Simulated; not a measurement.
A surface is cut from this relaxed crystal of SrCd:

```
CELL_PARAMETERS angstrom
3.97980 0.00000 0.00000
0.00000 3.97980 0.00000
0.00000 0.00000 3.97980
ATOMIC_POSITIONS crystal
Sr 0.50000 0.50000 0.50000
Cd 0.00000 0.00000 0.00000
```

Miller indices refer to the conventional cell of Pm-3m (No. 221), a = 3.980 Å, b = 3.980 Å, c = 3.980 Å, α = 90.00°, β = 90.00°, γ = 90.00°.

The (100) slab of 5 planes, 8.0 Å thick with 15 Å of vacuum as cut; outer planes Cd (top) and Cd (bottom).

The calculation used an electronic-structure code, DFT PBEsol, scalar-relativistic, plane waves, PAW. Plane waves to 420 eV, a k mesh through Γ of 9×9×1 on the computed 5-atom cell and Gaussian smearing (0.10 eV); no spin polarisation. A dipole correction removes the field between periodic images along c.

The slab isn't stoichiometric (Sr2Cd3), so its surface energy depends on the chemical potentials; it is given with the excess atoms taken from the element's standard state, a limit at which the compound may itself be unstable, so the figure can be too low.

Results for the relaxed slab:

```yaml
Surface_energy_with_the_excess_atoms_taken_from_the_elements: 0.81 J/m²
Work_function: 3.69 eV
```

Relaxation lowers the energy by 0.002 J/m² a face; the largest move is 0.074 Å.

| plane (bottom to top) | atoms | spacing to next, bulk (Å) | relaxed (Å) | change (%) |
| --- | --- | --- | --- | --- |
| 1 | Cd | 1.990 | 1.930 | -3.0 |
| 2 | Sr | 1.990 | 1.976 | -0.7 |
| 3 | Cd | 1.990 | 1.976 | -0.7 |
| 4 | Sr | 1.990 | 1.930 | -3.0 |
| 5 | Cd |  |  |  |

Cost: 6 of the runs behind this needed 2 to 91 s of wall time each (median 11 s), on 1 to 4 threads of Arm Neoverse V1 (where recorded). Of these: PBEsol single point (2 runs, 2 to 5 atoms), 2 to 22 s each on one thread; PBEsol cell relaxation (2 atoms), 18 s on one thread; PBEsol relaxation (5 atoms), 91 s on one thread. The times give a sense of scale, and aren't a controlled comparison. Some hosts were shared, and the program was a development build.
